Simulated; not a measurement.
The system is MnAu2.

```xyz
3
Lattice="-1.6815 1.6815 4.2960 1.6815 -1.6815 4.2960 1.6815 1.6815 -4.2960" Properties=species:S:1:pos:R:3 pbc="T T T"
Au    0.0000    0.0000    5.5848
Au    0.0000    0.0000    3.0072
Mn    0.0000    0.0000    0.0000
```

Base run:

| Item | Value |
| --- | --- |
| Program | unnamed code |
| Functional | LDA |
| Potentials or basis | all-electron LAPW, scalar-relativistic |
| Cutoff | 299 eV |
| Density cutoff | 1196 eV |
| Basis error allowed | 0.002 eV/atom |
| k mesh | 11 × 11 × 11 |
| Occupations | fermi-dirac, width 0.05 eV |
| Spin | collinear spin, ferromagnetic start |
| Starting moments | [0.0, 0.0, 4.0] μB |

Its results: pressure -4.2 GPa; net moment 3.95 μB per cell; site moments Au +0.07; Mn +3.76 μB; largest force 1.843 eV/Å.

Problem. The run is repeated on the same cell with these changes: functional from LDA to r2SCAN. What comes out?

Solution. Pressure 7.8 GPa; net moment 4.17 μB per cell; site moments Au +0.05; Mn +4.12 μB; largest force 2.064 eV/Å.

Caveats: forces of over 1 eV/Å show positions far from the minimum, so gaps and moduli don't describe the material at rest.

Not every run made on this cell is shown here.

Wall times with 3 atoms in the input: LDA band structure, 96 s; r2SCAN band structure, 1.9 min. They ran on 4 threads of Arm Neoverse V1. Each time covers all that its run computed. The hosts were shared, so the times are rough. The program was a development build.
